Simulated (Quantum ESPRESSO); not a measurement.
Here is a Quantum ESPRESSO 7.5 calculation.

pw.in

```
&CONTROL
  calculation = 'scf'
  prefix = 'pwscf'
  outdir = './tmp'
  pseudo_dir = './pseudo'
  tprnfor = .true.
  tstress = .true.
  disk_io = 'low'
/
&SYSTEM
  ibrav = 0
  nat = 2
  ntyp = 2
  ecutwfc = 48
  nbnd = 9
  occupations = 'smearing'
  smearing = 'fd'
  degauss = 0.00367493
/
&ELECTRONS
  conv_thr = 4d-10
  electron_maxstep = 120
  mixing_beta = 0.5
/
ATOMIC_SPECIES
P     30.9738 P.upf
Al    26.9815 Al.upf
CELL_PARAMETERS angstrom
   0.0000000000    2.7255000000    2.7255000000
   2.7255000000    0.0000000000    2.7255000000
   2.7255000000    2.7255000000    0.0000000000
ATOMIC_POSITIONS crystal
P      0.7500000000    0.7500000000    0.7500000000
Al     0.0000000000    0.0000000000    0.0000000000
K_POINTS automatic
6 6 6 1 1 1
```

The input scf2.in:

```
&CONTROL
  calculation = 'scf'
  prefix = 'pwscf'
  outdir = './tmp'
  pseudo_dir = './pseudo'
  tprnfor = .true.
  tstress = .true.
  disk_io = 'low'
/
&SYSTEM
  ibrav = 0
  nat = 2
  ntyp = 2
  ecutwfc = 48
  nbnd = 9
  occupations = 'fixed'
/
&ELECTRONS
  conv_thr = 1d-11
  electron_maxstep = 120
  mixing_beta = 0.5
  startingpot = 'file'
  startingwfc = 'file'
/
ATOMIC_SPECIES
P     30.9738 P.upf
Al    26.9815 Al.upf
CELL_PARAMETERS angstrom
   0.0000000000    2.7255000000    2.7255000000
   2.7255000000    0.0000000000    2.7255000000
   2.7255000000    2.7255000000    0.0000000000
ATOMIC_POSITIONS crystal
P      0.7500000000    0.7500000000    0.7500000000
Al     0.0000000000    0.0000000000    0.0000000000
K_POINTS automatic
6 6 6 1 1 1
```

Contents of eels.in:

```
&LR_INPUT
  prefix = 'pwscf'
  outdir = './tmp'
  restart_step = 5000
  restart = .false.
/
&LR_CONTROL
  calculator = 'lanczos'
  approximation = 'TDDFT'
  q1 = 0.0306726515
  q2 = 0
  q3 = 0
  itermax = 400
/
```

File spectrum.in:

```
&LR_INPUT
  prefix = 'pwscf'
  outdir = './tmp'
  eels = .true.
  itermax0 = 400
  itermax = 20000
  extrapolation = 'osc'
  epsil = 0.03
  units = 1
  start = 0
  end = 40
  increment = 0.2
/
```

spectrum_short.in

```
&LR_INPUT
  prefix = 'pwscf'
  outdir = './tmp'
  eels = .true.
  itermax0 = 266
  itermax = 20000
  extrapolation = 'osc'
  epsil = 0.03
  units = 1
  start = 0
  end = 40
  increment = 0.2
/
```

Potentials or basis: PseudoDojo 0.4.1 SR LDA stringent.

Command:

```bash
$ OMP_NUM_THREADS=1 pw.x -in pw.in > pw.out
$ OMP_NUM_THREADS=1 pw.x -in scf2.in > scf2.out
$ OMP_NUM_THREADS=1 turbo_eels.x -in eels.in > eels.out
$ OMP_NUM_THREADS=1 turbo_spectrum.x -in spectrum.in > spectrum.out
$ OMP_NUM_THREADS=1 turbo_spectrum.x -in spectrum_short.in > spectrum_short.out
```

(1) What does it give for the peak of the energy-loss function?

(2) Predict the pressure.

## Answers

(1) 17.0 eV.

(2) -1.2 GPa.

Cost: the Quantum ESPRESSO run behind this (2 atoms in its input) took 15 min on one thread of Intel Xeon Platinum 8259CL (Skylake/Cascade Lake). The host was shared, so the time is rough.
